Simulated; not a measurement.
WO2: Electric field gradients

The cell is a measured structure from the Crystallography Open Database (COD), its atoms then relaxed with PBE in this cell.

Space group P2_1/c (No. 14); a = 5.5635, b = 4.8986, c = 5.6644 Å, β = 120.44°.

```csv
site,Wyckoff,site symmetry,x,y,z
W,4e,1,0.7696,0.0066,0.7840
O5,4e,1,0.8865,0.7800,0.1216
O9,4e,1,0.6094,0.3017,0.9069
```

One atom of each set is listed.

Method: Kohn–Sham DFT, LDA, plane waves and PAW, scalar-relativistic, collinear spin, 420 eV cutoff, Γ-centred 8×8×8 k-points, Fermi–Dirac smearing 0.05 eV. Start moments as typed (μB): 2 on each W, none on the rest.

C_Q = eQV_zz/h, which is 24.18 MHz for Q = 1 b and V_zz = 10²¹ V/m²; η = (V_xx − V_yy)/V_zz. ν_Q = 3|C_Q|/[2I(2I − 1)].

O-17: I = 5/2, Q = -25.58 mb. Q values from Pyykkö, Mol. Phys. 116, 1328 (2018).

```csv
site,atoms,first shell,C_Q (MHz),η,ν_Q (MHz)
O5,4,3 W at 1.96–2.01 Å; also 1 W at 3.20 Å,-1.89,0.53,0.283
O9,4,3 W at 2.00–2.08 Å; also 1 W at 3.34 Å,1.60,0.70,0.240
```

At O9 V_zz stands upright on the plane through its three neighbours (within 2°).

W has no stable isotope with a ground-state quadrupole moment in the table, so these sites are left out.

At this cell the LDA pressure is -8 GPa, so with LDA the cell would shrink if it were relaxed. With no gap above 0.1 eV, as in a metal, the gradients converge slowly in k; expect changes of a tenth or more on a denser mesh. Without spin–orbit coupling the gradients at and beside W can be off by some per cent, at some sites by more. The start moments die out, and the run ends without spin.

Hardware: 4 threads of Arm Neoverse V2 (aarch64; 8 cores open to the job, memory cap 8.0 GiB, no GPU), a shared host with a load of 0.5 a core. Wall time 66 s, CPU time 4.3 min, peak memory 2 GiB.
